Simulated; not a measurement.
## Two runs on BePd

The geometry is COD entry 9008808, unchecked; take it as a test cell. The listed cell was then made from it by scaling, straining or moving an atom.

First run: DFT, r2SCAN, PAW with the program's default frozen-core files, scalar-relativistic.

Command: `dft run input.yaml --threads 1 --pin off --max-ram 2048MiB --backend cpu --events-out ev --progress --plain --runs-dir out` The run took about 190 s on 1 thread of a shared machine.

```yaml
crystal:
  lattice:
    - [2.813, 0.0, 0.0]
    - [0.0, 2.813, 0.0]
    - [0.0, 0.0, 2.813]
  atoms:
    - { symbol: Be, position: [0.01126492, -0.01921106, 0.01180644] }
    - { symbol: Pd, position: [0.46292005, 0.58725967, 0.5535313] }
kpoints:
  mp_grid: { grid: [8, 8, 8] }
scf:
  occupations: { method: fermi_dirac, width: 0.05 }
hamiltonian:
  xc: r2scan
  pseudopotentials: { kind: paw }
output:
  forces: true
  stress: true
  efg: { contact_densities: true }
relax:
  f_tol: 0.01
  max_steps: 80
  cell: {}
```

Result: converged; relaxed volume 11.119 Å³/atom; 64 SCF iterations in all.

Spin polarisation is left out, and whether a magnetic state lies lower isn't shown here.

A second run of a changed input logged this at its end:

```
Error: inconsistent input (scf.n_extra_bands, scf.occupations.method): n_bands = 10 leaves no empty band above the 10 bands per channel that the deck's 20 electrons occupy, and the occupations search for the Fermi level (a smearing at a finite width, or tetrahedra): a level found among occupied bands alone can fill a metal as an insulator; raise scf.n_extra_bands until at least 11 bands are solved (omitted, it auto-derives to 15) (see scf.n_extra_bands in the input reference)
```

Problem. What was wrong with the input?

Solution. Too few bands, by this change (others could give a like log):
```diff
@@ -10,5 +10,7 @@
   mp_grid: { grid: [8, 8, 8] }
 scf:
-  occupations: { method: fermi_dirac, width: 0.05 }
+  occupations: { method: fermi_dirac, width: 0.3 }
+  n_extra_bands: 0
+  max_iter: 100
 hamiltonian:
   xc: r2scan
```
